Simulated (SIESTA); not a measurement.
AlP:

```
P Al
1.0
     0.00000    2.72550    2.72550
     2.72550    0.00000    2.72550
     2.72550    2.72550    0.00000
P Al
1 1
Cartesian
  4.0882 4.0882 4.0882
  0.0000 0.0000 0.0000
```

Base run:

| Item | Value |
| --- | --- |
| Program | SIESTA 5.4.2 |
| Functional | PBE |
| Potentials or basis | PseudoDojo 0.4 standard (PBE files) |
| Basis | DZP (energy shift 0.003 Ry) |
| Grid cutoff | 500 Ry |
| Energy shift | 0.003 Ry |
| k mesh | 8 × 8 × 8 |
| Occupations | fermi-dirac, width 0.05 eV |
| Spin | no spin polarisation |

Its results: band gap on the k mesh 1.56 eV, indirect (least direct gap 3.64 eV); pressure 3.6 GPa.

Problem. The run is repeated on the same cell with these changes: functional from PBE to PBEsol; potentials or basis from PseudoDojo 0.4 standard (PBE files) to PseudoDojo 0.4 standard (PBEsol files). What comes out?

Solution. Band gap on the k mesh 1.42 eV, indirect (least direct gap 3.56 eV); pressure 1.9 GPa.

Caveats: the basis of atomic orbitals isn't converged, which shifts pressures, moduli and gaps.

Timing: of two timed runs behind this (inputs of 2 atoms), the shorter took 38 s of wall time and the longer 43 s, on one thread of Arm Neoverse V1 or Arm Neoverse V2. Among them: PBEsol band structure, 38 s. Launch command of the longer: `siesta < AlP.fdf > AlP.out 2>&1`. The hosts were shared, so the times are rough.
